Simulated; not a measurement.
# Ge (P4_32_12): notebook

One crystal, Ge, is run at these levels: LDA, PBEsol, r2SCAN; tasks: band structure.

Everything below comes from runs of the program. Logs are shortened: lines on timing, memory, paths and dates and some standing lists are left out, and cuts for length are marked.

**Measured values to compare with.**

From “Properties of the exotic metastable ST12 germanium allotrope”, 2017, pmc:5216117, for a powder of Ge: band gap 0.74 ± 0.02 eV (optical).

How close the calculation comes is told below.

**1. Starting point**

The structure is tetragonal, space group P4_32_12 (No. 96). Conventional cell: a = 5.930 Å, b = 5.930 Å, c = 6.980 Å, α = 90.00°, β = 90.00°, γ = 90.00°. Ge (site symmetry 1) has 4 Ge at 2.44 to 2.55 Å as nearest neighbours. Ge (site symmetry 2) has 4 Ge at 2.44 to 2.55 Å as nearest neighbours.

This isn't the form of Ge at room conditions, which is diamond.

**2. Band structure, LDA**

File input.yaml:

```yaml
crystal:
  lattice:
    - [5.93, 0.0, 0.0]
    - [0.0, 5.93, 0.0]
    - [0.0, 0.0, 6.98]
  atoms:
    - { symbol: Ge, position: [0.375, 0.1667, 0.75] }
    - { symbol: Ge, position: [0.3333, 0.875, 0.5] }
    - { symbol: Ge, position: [0.625, 0.8333, 0.25] }
    - { symbol: Ge, position: [0.6667, 0.125, 0.0] }
    - { symbol: Ge, position: [0.875, 0.3333, 0.5] }
    - { symbol: Ge, position: [0.8333, 0.625, 0.75] }
    - { symbol: Ge, position: [0.125, 0.6667, 0.0] }
    - { symbol: Ge, position: [0.1667, 0.375, 0.25] }
    - { symbol: Ge, position: [0.575, 0.425, 0.25] }
    - { symbol: Ge, position: [0.925, 0.925, 0.5] }
    - { symbol: Ge, position: [0.425, 0.575, 0.75] }
    - { symbol: Ge, position: [0.075, 0.075, 0.0] }
kpoints:
  mp_grid: { grid: [5, 5, 4] }
  band_path:
    path:
      - [0.0, 0.0, 0.0]
      - [0.0, 0.5, 0.0]
      - [0.5, 0.5, 0.0]
      - [0.0, 0.0, 0.0]
      - [0.0, 0.0, 0.5]
      - [0.0, 0.5, 0.5]
      - [0.5, 0.5, 0.5]
      - [0.0, 0.0, 0.5]
    npoints: 6
scf:
  occupations: { method: fermi_dirac, width: 0.05 }
hamiltonian:
  xc: lda
  pseudopotentials: { kind: all_electron, lapw: { basis_error: 0.002 } }
output:
  forces: true
  stress: true
  eigenvalues: true
```

Potentials or basis: all-electron LAPW, scalar-relativistic.

Run with:

```console
dft run input.yaml --threads 8 --pin off --max-ram 24576MiB --backend cpu --events-out ev --progress --plain --runs-dir out
```

Log:

```text
Warning: RAYON_NUM_THREADS=8 ignored (pool sized by the plan → 8); use --threads N
LAPW: plane waves up to 8.807 Å⁻¹, error target 2.0e-3 eV per atom; small_component_spin mean_spin; Ge in spheres of 1.220 Å, 22 of its electrons in bands, Dirac shells [] (how accurate: hamiltonian.pseudopotentials.lapw.basis_error, Limitations)
Engine: dft, x86_64-unknown-linux-gnu
Pseudopotentials: kind: all_electron
Pseudopotential: Ge, LAPW, valence charge 22, lapw/all_electron/scalar/gaussian/Ge, Koelling and Harmon's equation, gaussian nucleus
Functional definition: SPW92
  exchange = slater_x
  correlation = pw_c
Crystal: 12 atoms, lattice volume = 245.451 Å³
[... 39 lines left out ...]
  Basis errors (estimates in eV, not in F): energy 8.0e-4 per atom: plane waves 7.4e-4 (4.4e-4 summed), levels above the bands 9.0e-79, relativity 4.4e-9, radial functions 6.0e-5, core shells 1.7e-10; eigenvalues (radial functions only) 5.4e-7; not estimated: angular momenta, meshes, grids; target (lapw.basis_error) 2.0e-3; muffin-tin radii Ge 1.220 Å
--- Forces (eV/Å), atoms counted from 1 ---
  atom   1  Ge    -0.31515239    -0.17361535     0.18271814
  atom   2  Ge     0.17361535    -0.31515239     0.18271814
  atom   3  Ge     0.31515239     0.17361535     0.18271814
  atom   4  Ge    -0.17361535     0.31515239     0.18271814
  atom   5  Ge    -0.31515239     0.17361535    -0.18271814
  atom   6  Ge     0.17361535     0.31515239    -0.18271814
  atom   7  Ge     0.31515239    -0.17361535    -0.18271814
  atom   8  Ge    -0.17361535    -0.31515239    -0.18271814
  atom   9  Ge     0.58026404    -0.58026404    -0.00000000
  atom  10  Ge    -0.58026404    -0.58026404     0.00000000
  atom  11  Ge    -0.58026404     0.58026404     0.00000000
  atom  12  Ge     0.58026404     0.58026404    -0.00000000
  max |Σ_I F_I| component: 2.22e-16 eV/Å
--- Stress (GPa, compression-positive) ---
       -1.147285       0.000000       0.000000
        0.000000      -1.147285      -0.000000
        0.000000      -0.000000      -1.952132
  P = ⅓ Tr σ = -1.4156 GPa (-14.156 kbar)
--- Band table (eV; the first three rows and the last of 18) ---
  k-point 0: bands = ["-151.8005", "-151.8005", "-151.8000", "-151.8000", "-151.8000", "-151.8000", "-151.7994", "-151.7994", "-151.7803", "-151.7803", "-151.7803", "-151.7803", "-99.4669", "-99.4669", "-99.4656", "-99.4656", "-99.4656", "-99.4656", "-99.4646", "-99.4645", "-99.4469", "-99.4469", "-99.4469", "-99.4468", "-99.4467", "-99.4463", "-99.4463", "-99.4460", "-99.4403", "-99.4401", "-99.4401", "-99.4399", "-99.4309", "-99.4295", "-99.4287", "-99.4287", "-99.4276", "-99.4276", "-99.4265", "-99.4254", "-99.4216", "-99.4214", "-99.4214", "-99.4213", "-99.4153", "-99.4152", "-99.4152", "-99.4151", "-13.9115", "-13.8860", "-13.8860", "-13.8667", "-13.8638", "-13.8619", "-13.8619", "-13.8428", "-13.8299", "-13.8299", "-13.8246", "-13.8241", "-13.8201", "-13.8050", "-13.7732", "-13.7717", "-13.7717", "-13.7636", "-13.7571", "-13.7571", "-13.7503", "-13.7499", "-13.7499", "-13.7498", "-13.7307", "-13.7229", "-13.7182", "-13.7182", "-13.7010", "-13.6968", "-13.6968", "-13.6805", "-13.6710", "-13.6704", "-13.6704", "-13.6693", "-13.6598", "-13.6598", "-13.6501", "-13.6464", "-13.6437", "-13.6241", "-13.6221", "-13.6221", "-13.6021", "-13.6021", "-13.5842", "-13.5842", "-13.5781", "-13.5726", "-13.5703", "-13.5666", "-13.5622", "-13.5622", "-13.5536", "-13.5468", "-13.5365", "-13.5086", "-13.5086", "-13.5082", "-2.0457", "0.4304", "0.4304", "1.1293", "1.7669", "1.8557", "1.8557", "4.2717", "4.5488", "4.5488", "5.0244", "5.1096", "6.7173", "6.8326", "6.8326", "7.2111", "7.3536", "7.6565", "7.6565", "8.6165", "9.6703", "9.6703", "9.6728", "10.4449", "11.9764", "11.9764", "12.0441", "12.9566", "13.9369", "14.1947", "14.3720", "14.5112", "14.9810", "14.9810", "15.3337", "15.3337", "16.3998", "16.6101", "17.1784", "17.1784", "17.2131", "17.4701", "17.8965", "17.8965", "17.9644", "18.3642", "18.4466", "18.4466", "19.0509", "19.0509", "19.0908"]
  k-point 1: bands = ["-151.8005", "-151.8005", "-151.8002", "-151.8002", "-151.7998", "-151.7998", "-151.7995", "-151.7995", "-151.7803", "-151.7803", "-151.7803", "-151.7803", "-99.4668", "-99.4668", "-99.4661", "-99.4661", "-99.4652", "-99.4652", "-99.4646", "-99.4646", "-99.4469", "-99.4469", "-99.4469", "-99.4468", "-99.4466", "-99.4464", "-99.4462", "-99.4460", "-99.4403", "-99.4402", "-99.4401", "-99.4400", "-99.4308", "-99.4296", "-99.4293", "-99.4283", "-99.4279", "-99.4268", "-99.4267", "-99.4256", "-99.4215", "-99.4215", "-99.4214", "-99.4213", "-99.4153", "-99.4153", "-99.4152", "-99.4151", "-13.9110", "-13.8985", "-13.8748", "-13.8660", "-13.8646", "-13.8640", "-13.8566", "-13.8471", "-13.8339", "-13.8271", "-13.8271", "-13.8261", "-13.8110", "-13.7957", "-13.7760", "-13.7726", "-13.7710", "-13.7642", "-13.7609", "-13.7575", "-13.7544", "-13.7508", "-13.7462", "-13.7458", "-13.7335", "-13.7248", "-13.7175", "-13.7168", "-13.7042", "-13.6989", "-13.6904", "-13.6903", "-13.6784", "-13.6754", "-13.6680", "-13.6646", "-13.6586", "-13.6536", "-13.6487", "-13.6453", "-13.6428", "-13.6327", "-13.6224", "-13.6119", "-13.6047", "-13.5962", "-13.5891", "-13.5825", "-13.5775", "-13.5758", "-13.5738", "-13.5625", "-13.5610", "-13.5599", "-13.5577", "-13.5482", "-13.5303", "-13.5131", "-13.5083", "-13.5071", "-1.8767", "-0.5779", "1.1861", "1.3975", "1.5326", "1.8501", "2.3852", "3.6600", "4.1216", "4.9753", "5.0369", "5.0744", "6.0471", "6.2599", "7.5176", "7.6826", "7.9976", "8.1313", "8.1391", "8.4295", "9.2794", "9.6152", "9.6834", "9.7632", "12.3350", "12.4748", "12.6426", "12.9520", "13.0505", "13.0679", "13.4517", "13.6029", "14.5875", "15.3388", "15.9784", "16.0694", "16.5098", "16.7515", "16.8710", "16.8892", "17.1671", "17.5245", "17.6572", "17.7371", "18.1460", "18.3295", "18.7099", "18.8754", "18.9845", "19.1418", "19.8126"]
  k-point 2: bands = ["-151.8004", "-151.8004", "-151.8004", "-151.8004", "-151.7996", "-151.7996", "-151.7996", "-151.7996", "-151.7803", "-151.7803", "-151.7803", "-151.7803", "-99.4665", "-99.4665", "-99.4665", "-99.4665", "-99.4648", "-99.4648", "-99.4648", "-99.4648", "-99.4469", "-99.4469", "-99.4468", "-99.4468", "-99.4465", "-99.4465", "-99.4461", "-99.4461", "-99.4402", "-99.4402", "-99.4400", "-99.4400", "-99.4303", "-99.4303", "-99.4289", "-99.4289", "-99.4271", "-99.4271", "-99.4261", "-99.4261", "-99.4215", "-99.4215", "-99.4213", "-99.4213", "-99.4153", "-99.4153", "-99.4151", "-99.4151", "-13.9075", "-13.9075", "-13.8673", "-13.8673", "-13.8652", "-13.8652", "-13.8513", "-13.8513", "-13.8332", "-13.8332", "-13.8275", "-13.8275", "-13.7882", "-13.7882", "-13.7830", "-13.7830", "-13.7662", "-13.7662", "-13.7656", "-13.7656", "-13.7537", "-13.7537", "-13.7401", "-13.7401", "-13.7298", "-13.7298", "-13.7115", "-13.7115", "-13.7099", "-13.7099", "-13.6904", "-13.6904", "-13.6831", "-13.6831", "-13.6651", "-13.6651", "-13.6502", "-13.6502", "-13.6485", "-13.6485", "-13.6386", "-13.6386", "-13.6177", "-13.6177", "-13.5919", "-13.5919", "-13.5878", "-13.5878", "-13.5846", "-13.5846", "-13.5646", "-13.5646", "-13.5602", "-13.5602", "-13.5538", "-13.5538", "-13.5206", "-13.5206", "-13.5076", "-13.5076", "-1.3772", "-1.3772", "1.3298", "1.3298", "1.9123", "1.9123", "2.9063", "2.9063", "4.4522", "4.4522", "5.0393", "5.0393", "5.9556", "5.9556", "7.7736", "7.7736", "8.3492", "8.3492", "8.6646", "8.6646", "9.4144", "9.4144", "9.9150", "9.9150", "11.3788", "11.3788", "12.0422", "12.0422", "13.8730", "13.8730", "13.9697", "13.9697", "14.8518", "14.8518", "15.1573", "15.1573", "16.4080", "16.4080", "16.4599", "16.4599", "17.8002", "17.8002", "18.1429", "18.1429", "18.5777", "18.5777", "18.6865", "18.6865", "18.9558", "18.9558", "20.2570"]
  k-point 17: bands = ["-151.8004", "-151.8004", "-151.8004", "-151.8004", "-151.7996", "-151.7996", "-151.7996", "-151.7996", "-151.7803", "-151.7803", "-151.7803", "-151.7803", "-99.4665", "-99.4665", "-99.4665", "-99.4665", "-99.4648", "-99.4648", "-99.4648", "-99.4648", "-99.4469", "-99.4469", "-99.4468", "-99.4468", "-99.4464", "-99.4464", "-99.4463", "-99.4463", "-99.4402", "-99.4402", "-99.4400", "-99.4400", "-99.4296", "-99.4296", "-99.4293", "-99.4293", "-99.4273", "-99.4273", "-99.4269", "-99.4269", "-99.4214", "-99.4214", "-99.4212", "-99.4212", "-99.4152", "-99.4152", "-99.4152", "-99.4152", "-13.8918", "-13.8918", "-13.8880", "-13.8880", "-13.8553", "-13.8553", "-13.8536", "-13.8536", "-13.8199", "-13.8199", "-13.8139", "-13.8139", "-13.8069", "-13.8069", "-13.7964", "-13.7964", "-13.7694", "-13.7694", "-13.7595", "-13.7595", "-13.7451", "-13.7451", "-13.7363", "-13.7363", "-13.7165", "-13.7165", "-13.7117", "-13.7117", "-13.6964", "-13.6964", "-13.6898", "-13.6898", "-13.6754", "-13.6754", "-13.6658", "-13.6658", "-13.6442", "-13.6442", "-13.6365", "-13.6365", "-13.6301", "-13.6301", "-13.6238", "-13.6238", "-13.6090", "-13.6090", "-13.6002", "-13.6002", "-13.5808", "-13.5808", "-13.5803", "-13.5803", "-13.5606", "-13.5606", "-13.5573", "-13.5573", "-13.5317", "-13.5317", "-13.5191", "-13.5191", "-0.2801", "-0.2801", "0.2182", "0.2182", "1.1690", "1.1690", "1.5948", "1.5948", "5.5022", "5.5022", "5.9569", "5.9569", "7.7119", "7.7119", "8.1007", "8.1007", "8.5074", "8.5074", "8.9387", "8.9387", "9.3705", "9.3705", "9.7425", "9.7425", "11.8336", "11.8336", "12.2022", "12.2022", "12.8987", "12.8987", "13.2836", "13.2836", "13.8287", "13.8287", "14.4318", "14.4318", "15.4559", "15.4559", "15.9748", "15.9748", "16.8608", "16.8608", "17.2640", "17.2640", "18.0331", "18.0331", "18.4242", "18.4242", "19.5360", "19.5360", "20.2064"]
```

It took 64 s on 8 threads of AMD EPYC 9R14 (Zen 4), shared host; peak memory 2.8 GiB.

Results:

| Quantity | Value |
| --- | --- |
| Free energy | -684444.2951 eV |
| Pressure | -1.4 GPa |
| Largest force | 0.821 eV/Å |
| Band gap on the k mesh | 0.61 eV, direct |
| Band gap along the path | 0.38 eV, direct |

Forces on the atoms (eV/Å):
```
Ge  -0.315 -0.174  0.183
Ge   0.174 -0.315  0.183
Ge   0.315  0.174  0.183
Ge  -0.174  0.315  0.183
Ge  -0.315  0.174 -0.183
Ge   0.174  0.315 -0.183
Ge   0.315 -0.174 -0.183
Ge  -0.174 -0.315 -0.183
Ge   0.580 -0.580  0.000
Ge  -0.580 -0.580  0.000
Ge  -0.580  0.580  0.000
Ge   0.580  0.580  0.000
```

Stress tensor (GPa, compression positive):
```
-1.15  0.00  0.00
 0.00 -1.15  0.00
 0.00  0.00 -1.95
```

Levels at the corners of the path, in eV from the valence-band top:
| point | band 128 | band 129 | band 130 | band 131 | band 132 | band 133 | band 134 | band 135 | band 136 | band 137 |
| --- | --- | --- | --- | --- | --- | --- | --- | --- | --- | --- |
| Γ | -1.91 | -0.86 | -0.86 | -0.86 | -0.09 | 1.45 | 1.45 | 1.51 | 2.43 | 3.41 |
| X | -1.79 | -0.57 | -0.57 | -0.13 | -0.13 | 1.27 | 1.27 | 2.20 | 2.20 | 2.51 |
| M | -1.12 | -0.32 | -0.32 | -0.04 | -0.04 | 1.08 | 1.08 | 1.42 | 1.42 | 2.00 |
| Γ | -1.91 | -0.86 | -0.86 | -0.86 | -0.09 | 1.45 | 1.45 | 1.51 | 2.43 | 3.41 |
| Z | -1.87 | -1.12 | -1.12 | -0.62 | -0.62 | 0.85 | 0.85 | 1.51 | 1.51 | 3.34 |
| R | -1.14 | -0.81 | -0.81 | -0.42 | -0.42 | 0.70 | 0.70 | 1.41 | 1.41 | 2.53 |
| A | -1.41 | -1.05 | -1.05 | -1.05 | -1.05 | 1.21 | 1.21 | 1.21 | 1.21 | 2.10 |
| Z | -1.87 | -1.12 | -1.12 | -0.62 | -0.62 | 0.85 | 0.85 | 1.51 | 1.51 | 3.34 |

Caveat: the mesh misses the band edges, which the band path finds closer together.

(Continued in part 2 of 2.)
